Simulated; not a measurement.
**LiNbO3: field gradients at two levels of theory**

Cell: an entry of the Crystallography Open Database (COD), its atoms then relaxed with PBE in this cell.

Space group R3c:H (No. 161); a = 5.1502, c = 13.8653 Å, γ = 120.00°.

| site | Wyckoff | site symmetry | x | y | z |
| --- | --- | --- | --- | --- | --- |
| Li | 6a | 3. | 0.0000 | 0.0000 | 0.7223 |
| Nb | 6a | 3. | 0.0000 | 0.0000 | 0.0044 |
| O | 18b | 1 | 0.6771 | 0.7106 | 0.6080 |

One atom of each set is listed; the run and its k-mesh use a cell of 10 atoms with edges of 5.50, 5.50, 5.50 Å.

First run. All values are calculated (DFT, PBE, plane waves and PAW, scalar-relativistic, 420 eV cutoff, Γ-centred 7×7×7 k-points, Fermi–Dirac smearing 0.02 eV), not measured.

| site | V_zz (10²¹ V/m²) | η |
| --- | --- | --- |
| Li | 0.059 | 0.00 |
| Nb | 3.49 | 0.00 |
| O | 1.99 | 0.99 |

Second run. The same atoms and settings, except that the functional is PBEsol.

Q: What does the second run give?

A: 

| site | V_zz | η | change of V_zz |
| --- | --- | --- | --- |
| Li | 0.057 | 0.00 | 0.00 |
| Nb | 3.53 | 0.00 | +0.04 |
| O | -1.96 | 0.93 | – |

The largest change of V_zz along a kept axis is on Nb, from 3.49 to 3.53. The whole tensor moves most on O, by 0.16 along its most changed direction. In per cent, |V_zz| changes by +1 on Nb (all sites that start above 0.5, bar those whose gradient vanishes or changes sign or whose main axis turns by over 40°). On O the largest principal value lies along another axis in the second run, so the two V_zz can't be compared directly.

Without spin–orbit coupling (the program notes it for Nb) the gradients can shift by some per cent, and by up to a factor of two, as the program warns.
For the first run: With these PAW files V_zz is typically within 2 to 3 % of all-electron values, but misses above 10 % occur on Li.

Timing: of two timed runs behind this (inputs of 10 atoms), the shorter needed 9.1 s of wall time and the longer 23 s, on 4 threads of Intel Xeon Platinum 8259CL (Skylake/Cascade Lake). Launch command: `dft run input.yaml --threads 4 --pin off --max-ram 8192MiB --backend cpu --events-out ev --progress --plain --runs-dir out`. The hosts were shared, so the times are rough. The program was a development build.
